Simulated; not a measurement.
A plane-wave DFT run (scalar-relativistic PAW potentials unless the input names others): input and command.

```yaml
crystal:
  lattice:
    - [1.796194325, -4.671664295, 0.0]
    - [1.796194325, 4.671664295, 0.0]
    - [0.0, 0.0, 9.666436]
  atoms:
    - { symbol: Ti, position: [0.3139432347, 0.6860567653, 0.75] }
    - { symbol: Ti, position: [0.6860567653, 0.3139432347, 0.25] }
    - { symbol: Al, position: [0.3606102692, 0.6393897308, 0.4441154928] }
    - { symbol: Al, position: [0.6393897308, 0.3606102692, 0.5558845072] }
    - { symbol: Al, position: [0.3606102692, 0.6393897308, 0.0558845072] }
    - { symbol: Al, position: [0.6393897308, 0.3606102692, 0.9441154928] }
    - { symbol: O, position: [0.1868181579, 0.8131818421, 0.5666579425] }
    - { symbol: O, position: [0.8131818421, 0.1868181579, 0.4333420575] }
    - { symbol: O, position: [0.8131818421, 0.1868181579, 0.0666579425] }
    - { symbol: O, position: [0.1868181579, 0.8131818421, 0.9333420575] }
    - { symbol: O, position: [0.455046979, 0.544953021, 0.6167259659] }
    - { symbol: O, position: [0.544953021, 0.455046979, 0.3832740341] }
    - { symbol: O, position: [0.7333021533, 0.2666978467, 0.75] }
    - { symbol: O, position: [0.2666978467, 0.7333021533, 0.25] }
    - { symbol: O, position: [0.455046979, 0.544953021, 0.8832740341] }
    - { symbol: O, position: [0.544953021, 0.455046979, 0.1167259659] }
basis:
  ecutwfc: 420
kpoints:
  mp_grid: { grid: [8, 8, 4] }
hamiltonian:
  xc: pbe
  hubbard: { sites: [{ species: Ti, l: d, u_eff: 4.0 }] }
  pseudopotentials: { kind: nc, accuracy: standard }
scf:
  occupations: { method: gaussian, width: 0.02 }
output:
  forces: true
  eigenvalues: true
  stress: true
```

```bash
dft run input.yaml --threads 4 --pin off --max-ram 10240MiB --backend cpu --events-out ev --progress --plain --runs-dir out
```

Abridged log:
```
Warning: basis.ecutwfc = 420 eV is below the records' recommended 1142.878222 eV, and the density's cutoff is lower with it unless basis.ecutrho_ratio is high enough to keep the records' density cutoff: compare with a run at a higher cutoff
Basis set: ecut = 420 eV, 3145 PW (Γ), exchange–correlation on 72×72×144 points (8 copies of the dense FFT grid, shifted against one another)
Bands: 64, of which v1, the nominal top of the filled ones, is band 48 counted from 1 (47 counted from 0)
Symmetry: 8 space group operations
k-points: 63 of 256
SCF iter   1: F=—  HF=-7918.569431 eV  |F-HF|=—  |Δ(HF+E_count)|=         —  Δρ=1.44e-1  dr2=9.18e0  ethr=3.10e-3  ⟨swp⟩=6.9  Hψ=18018  notcnv=0  defer=82
SCF iter   2: F=—  HF=-7917.395006 eV  |F-HF|=—  |Δ(HF+E_count)|=    1.17e0  Δρ=7.56e-2  dr2=2.79e0  ethr=3.10e-3  ⟨swp⟩=3.0  Hψ=7985  notcnv=0  defer=676
SCF iter   3: F=—  HF=-7917.025854 eV  |F-HF|=—  |Δ(HF+E_count)|=   3.69e-1  Δρ=7.68e-3  dr2=1.02e-1  ethr=2.91e-3  ⟨swp⟩=3.0  Hψ=6206  notcnv=0  defer=676
SCF iter   4: F=—  HF=-7917.029218 eV  |F-HF|=—  |Δ(HF+E_count)|=   3.36e-3  Δρ=3.64e-3  dr2=1.57e-2  ethr=1.07e-4  ⟨swp⟩=2.0  Hψ=5936  notcnv=0  defer=676
SCF iter   5: F=—  HF=-7917.037487 eV  |F-HF|=—  |Δ(HF+E_count)|=   8.27e-3  Δρ=1.04e-3  dr2=2.26e-3  ethr=1.64e-5  ⟨swp⟩=2.0  Hψ=6141  notcnv=0  defer=674
SCF iter   6: F=—  HF=-7917.039667 eV  |F-HF|=—  |Δ(HF+E_count)|=   2.18e-3  Δρ=2.53e-4  dr2=1.59e-4  ethr=2.35e-6  ⟨swp⟩=2.0  Hψ=6174  notcnv=0  defer=670
SCF iter   7: F=—  HF=-7917.039875 eV  |F-HF|=—  |Δ(HF+E_count)|=   2.08e-4  Δρ=1.49e-4  dr2=2.99e-5  ethr=1.66e-7  ⟨swp⟩=2.0  Hψ=5898  notcnv=0  defer=670
SCF iter   8: F=—  HF=-7917.040235 eV  |F-HF|=—  |Δ(HF+E_count)|=   3.60e-4  Δρ=3.31e-5  dr2=1.47e-6  ethr=3.11e-8  ⟨swp⟩=2.0  Hψ=6234  notcnv=0  defer=670
SCF iter   9: F=—  HF=-7917.040236 eV  |F-HF|=—  |Δ(HF+E_count)|=   8.49e-7  Δρ=7.99e-6  dr2=1.15e-7  ethr=1.53e-9  ⟨swp⟩=2.0  Hψ=5842  notcnv=0  defer=670
SCF iter  10: F=-7917.040236 eV  HF=-7917.040236 eV  |F-HF|=2.20e-8  |Δ(HF+E_count)|=   1.48e-7  Δρ=5.36e-6  dr2=4.32e-8  ethr=1.04e-10  ⟨swp⟩=14.7  Hψ=21605  notcnv=0
SCF 1 converged in 10 iterations: F = -7917.040236 eV  dr2 = 4.32e-8
SCF converged after 10 iterations
Free energy (F): -7917.040236 eV
Harris-Foulkes:  -7917.040236 eV  (|F-HF|=2.20e-8)
Internal energy: -7917.040236 eV  (E = F + TS)
E sigma→0 (E₀):  -7917.040236 eV
Fermi energy:    9.895485 eV
--- Forces (eV/Å), atoms counted from 1 ---
  atom   1  Ti     0.00000000     2.07835032     0.00000000
  atom   2  Ti     0.00000000    -2.07835032     0.00000000
  atom   3  Al     0.00000000    -0.01094629     0.06997271
  atom   4  Al     0.00000000     0.01094629    -0.06997271
  atom   5  Al     0.00000000    -0.01094629    -0.06997271
  atom   6  Al     0.00000000     0.01094629     0.06997271
  atom   7  O      0.00000000     0.26124576     0.35575721
  atom   8  O      0.00000000    -0.26124576    -0.35575721
  atom   9  O      0.00000000    -0.26124576     0.35575721
  atom  10  O      0.00000000     0.26124576    -0.35575721
  atom  11  O      0.00000000    -1.03298530    -0.75933362
  atom  12  O      0.00000000     1.03298530     0.75933362
  atom  13  O      0.00000000     0.25840143     0.00000000
  atom  14  O      0.00000000    -0.25840143     0.00000000
  atom  15  O      0.00000000    -1.03298530     0.75933362
  atom  16  O      0.00000000     1.03298530    -0.75933362
--- Stress (GPa, compression-positive) ---
       15.908887       0.000000       0.000000
        0.000000      14.898832       0.000000
        0.000000       0.000000      13.152344
  P = ⅓ Tr σ = 14.6534 GPa (146.534 kbar)
Occupation matrices written to <dir>
```

Apart from outputs, empty bands and the relaxation, which only the reference makes, the input differs from a reference run on usual settings in hamiltonian.pseudopotentials: not typed → {"kind": "nc", "accuracy": "standard"}. The reference, at the same geometry, ended its own course with pressure 7.00 GPa, largest force 0.009 eV/Å, gap on the mesh 3.49 eV. This run converged in 10 SCF iterations with a total energy on another zero, pressure 14.65 GPa, largest force 2.078 eV/Å, gap on the mesh 4.58 eV. Its cutoff is looser than usual. The Hamiltonian differs as well, so the change in the result can't be put down to that alone.

The run took 8.4 s on 4 threads of Intel(R) Xeon(R) Platinum 8488C (Sapphire Rapids), on a shared host, peak memory 1.2 GiB.